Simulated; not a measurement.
How far is PAW off for CaFe₂P₂?

```
Ca Fe P
1.0
    -1.92750    1.92750    4.99250
     1.92750   -1.92750    4.99250
     1.92750    1.92750   -4.99250
Ca Fe P
1 2 2
Direct
  0.00000 0.00000 0.00000
  0.75000 0.25000 0.50000
  0.25000 0.75000 0.50000
  0.36430 0.36430 0.00000
  0.63570 0.63570 0.00000
```

Atom numbers follow the list: Ca1, Fe2, Fe3, P4, P5.

The geometry is COD entry 7221157, unchecked; take it as a test cell.

Levels of theory: DFT, PBE, PAW with the program's default frozen-core files, scalar-relativistic; DFT, PBE, all-electron PAW with datasets made for the crystal, scalar-relativistic; DFT, PBE, all-electron LAPW, scalar-relativistic.

For PAW: a Γ-centred 9×9×11 k mesh, Fermi–Dirac smearing of 0.05 eV, cutoff 420 eV, spin-polarised from start moments Fe2 3, Fe3 3 μB (the moments died away, and the run ended non-magnetic); this mesh doesn't keep the crystal's whole symmetry, which leaves small spurious terms. The crystal-made all-electron datasets (AE datasets) take a cutoff of 280 eV at this cell. LAPW targets a basis error of 1 meV/atom. The runs share mesh, smearing and spin set-up. Plane-wave (PAW) pressures include the program's estimate of the Pulay term.

Stress and pressure are positive in compression.

Levels count from the Fermi level.

| quantity | PAW | AE datasets | LAPW |
| --- | --- | --- | --- |
| pressure (GPa) | -4.94 | -4.92 | -4.92 |
| stress xx (GPa) | -4.78 | -4.74 | -4.75 |
| stress zz (GPa) | -5.26 | -5.27 | -5.27 |
| force on P4, z (eV/Å) | -0.857 | -0.854 | -0.855 |
| highest filled level at M (eV) | -0.238 | -0.234 | -0.234 |
| lowest empty level at M (eV) | 0.009 | 0.008 | 0.008 |
| highest filled level at X (eV) | -0.483 | -0.484 | -0.484 |
| lowest empty level at X (eV) | 0.504 | 0.505 | 0.505 |
| highest filled level at S (eV) | -1.136 | -1.135 | -1.135 |
| lowest empty level at S (eV) | 0.253 | 0.253 | 0.253 |

Run times: 3 timed runs behind this (inputs of 5 atoms) needed 64 s to 4.6 min of wall time each, on 2 threads (processor not recorded). The program was a development build.
